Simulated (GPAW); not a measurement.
Runs of GPAW 26.7.0 on BN. It takes space group P6_3mc (No. 186, hexagonal). The conventional cell has a = 2.554 Å, b = 2.554 Å, c = 4.227 Å, α = 90.00°, β = 90.00°, γ = 120.00°. Around N (site symmetry 3m) lie 4 B at 1.57 to 1.58 Å. B (site symmetry 3m) is surrounded by 4 N at 1.57 to 1.58 Å. Measurements of this composition are mostly on another form, of space group No. 194.

```tsv
task	level	potentials or basis	cell	k mesh	cutoff (eV)	smearing	band path	band points	response ecut	eta	response k mesh	grid spacing	gap on the mesh (eV)	pressure (GPa)	V0 of scaled cells (Å³/atom)	B0 (GPa)	largest force (eV/Å)
single point	PBEsol	PAW data sets generated in the run's folder for this functional, pw	as given	12 × 12 × 6	800	fermi-dirac 0.05 eV	-	-	-	-	-	-	4.98	(a)	-	-	0.01
equation of state	PBE	GPAW PAW data sets (gpaw-data 1.2.1), pw	as given	12 × 12 × 6	800	fermi-dirac 0.05 eV	-	-	-	-	-	-	-	-	5.97	373	-
single point	RPBE	the program's PAW data sets (release 1.2.1) made for this functional, pw	as given	12 × 12 × 6	800	gaussian 0.1 eV	-	-	-	-	-	-	5.28	4.6	-	-	0.01
band structure	LDA	the program's PAW data sets (release 1.2.1) made for this functional, pw	as given	10 × 10 × 5	800	fermi-dirac 0.05 eV	GMKGALHA,LM,KH	60	-	-	-	-	5.18	-15.0	-	-	0.02
equation of state	LDA	the program's PAW data sets (release 1.2.1) made for this functional, pw	as given	10 × 10 × 5	800	fermi-dirac 0.05 eV	-	-	-	-	-	-	-	-	(b)	404	-
optical spectrum	LDA	the program's PAW data sets (release 1.2.1) made for this functional, pw	as given	10 × 10 × 5	600	fermi-dirac 0.001 eV	-	-	50 eV	0.1 eV	15 × 15 × 8	-	5.16	-	-	-	-
single point	PBE	GPAW PAW data sets (gpaw-data 1.2.1), pw	as given	12 × 12 × 6	800	fermi-dirac 0.05 eV	-	-	-	-	-	-	5.20	-1.2	-	-	0.02
relaxation of cell and atoms	SCAN	GPAW PAW data sets (gpaw-data 1.2.1), pw	relaxed	8 × 8 × 5	800	fermi-dirac 0.05 eV	-	-	-	-	-	-	6.03	0.0	-	-	-
ts	PBE+TS	GPAW PAW data sets (gpaw-data 1.2.1), fd	as given	12 × 12 × 6	-	fermi-dirac 0.05 eV	-	-	-	-	-	0.16 Å	5.23	-	-	-	0.02
equation of state	PBEsol	PAW data sets generated in the run's folder for this functional, pw	as given	12 × 12 × 6	800	fermi-dirac 0.05 eV	-	-	-	-	-	-	-	-	5.88	388	-
optical spectrum	RPBE	the program's PAW data sets (release 1.2.1) made for this functional, pw	as given	10 × 10 × 5	600	fermi-dirac 0.001 eV	-	-	50 eV	0.1 eV	15 × 15 × 8	-	5.45	-	-	-	-
```

Alike in all rows: no spin polarisation.

Task: Fill in the values left out.

Result: (a) -7.1; (b) 5.76.

Caveats: the cell was scaled at fixed shape and fractional positions, which overstates the stiffness of a crystal with free parameters, most of all of layers and chains (some runs); an odd mesh through Γ misses points on the zone boundary, where band edges often lie (some runs); the long-wavelength limit can be off by a per cent or two (some runs); the mesh misses the band edges, which the band path finds closer together (some runs); the real-space grid changes only in steps as the cell moves (some runs); the PAW data sets were made with another functional, which shifts forces and pressure a little (some runs); the real-space grid adds noise to forces (some runs).

Not every run made on this cell is shown here.

Cost: 11 timed runs behind this (inputs of 4 atoms) took 37 s to 13 min of wall time each (median 2.7 min), on one thread of various Arm Neoverse and Intel Xeon processors. Of these: PBEsol single point, 37 s; LDA band structure, 42 s; PBE single point, 54 s; LDA equation of state, 2.7 min; PBE equation of state, 6.6 min; SCAN cell relaxation, 13 min. Each time covers all that its run computed. The hosts were shared with other jobs.
